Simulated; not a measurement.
Set up this calculation, as the native input.

```yaml
Task: single point
Functional: PBE
Potentials_or_basis: built-in PAW
Cutoff: "420 eV (not typed: the program's choice for these potentials)"
k_mesh: 8 × 8 × 8
Occupations: gaussian, width 0.011 eV
Spin: collinear spin, ferromagnetic start
Starting_moments: "[0.0, 4.0] μB"
```

The system is MnAu.

```xyz
2
Lattice="3.2078 0.0000 0.0000 0.0000 3.2078 0.0000 0.0000 0.0000 3.2078" Properties=species:S:1:pos:R:3 pbc="T T T"
Au    0.0000    0.0000    0.0000
Mn    1.6039    1.6039    1.6039
```

The cell comes from a database or a generator and needn't be the stable form of this composition.

These files were run (other wordings do the same):

input.yaml

```yaml
crystal:
  lattice:
    - [3.20775807, 0.0, 0.0]
    - [0.0, 3.20775807, 0.0]
    - [0.0, 0.0, 3.20775807]
  atoms:
    - { symbol: Au, position: [0.0, 0.0, 0.0] }
    - { symbol: Mn, position: [0.5, 0.5, 0.5], spin: 4.0 }
hamiltonian:
  xc: pbe
  pseudopotentials: { kind: paw }
magnetization:
  spin_polarized: true
kpoints:
  mp_grid: { grid: [8, 8, 8] }
scf:
  occupations: { method: gaussian, width: 0.011 }
output:
  forces: true
  stress: true
  eigenvalues: true
  write_density: true
  write_potential: true
  elf: true
  volumetric_format: npy
```

Potentials or basis: built-in PAW.

Launch:

```sh
$ dft run input.yaml --threads 2 --pin off --max-ram 5632MiB --backend cpu --events-out ev --progress --plain --runs-dir out
```

Results of the run:

The pressure is 0.6 GPa and the band gap on the k mesh is none (metal or under the smearing width). The net moment is 4.04 μB per cell and the absolute moment is 4.22 μB per cell. The site moments are Au +0.08; Mn +3.89 μB.

Wall time 6.2 s on 2 threads of Intel(R) Xeon(R) Processor @ 2.50GHz (Skylake/Cascade Lake) (shared host), peak memory 0.37 GiB.
